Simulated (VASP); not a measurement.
The system is ZrS.

```
Zr S
1.0
     0.00000    2.62500    2.62500
     2.62500    0.00000    2.62500
     2.62500    2.62500    0.00000
Zr S
1 1
Direct
  0.00000 0.00000 0.00000
  0.50000 0.50000 0.50000
```

Base run:

| Quantity | Value |
| --- | --- |
| Program | VASP 6.6.1 |
| Functional | PBE |
| Potentials or basis | VASP PAW PBE potentials, release 64 (Zr_sv, S) |
| Cutoff | 500 eV |
| k mesh | 9 × 9 × 9 |
| Occupations | gaussian, width 0.02 eV |
| Spin | no spin polarisation |

Its results: band gap on the k mesh none (metal or under the smearing width); pressure -1.7 GPa.

Problem. The run is repeated on the same cell with these changes: functional from PBE to PBEsol; cutoff from 500 eV to 520 eV; occupations from gaussian, width 0.02 eV to gaussian, width 0.05 eV. What comes out?

Solution. Band gap on the k mesh none (metal or under the smearing width); pressure -6.3 GPa.

Caveats: the PAW data sets were made with another functional, which shifts forces and pressure a little (some runs).

Wall-clock times with 2 atoms in the input: PBE single point, 27 s on one MPI rank of AMD EPYC 9R45 (Zen 5); PBEsol single point, 61 s on one MPI rank of AMD EPYC 7R43 (Zen 3). The times give a sense of scale, and aren't a controlled comparison. The hosts were shared with other jobs, which can slow a run.
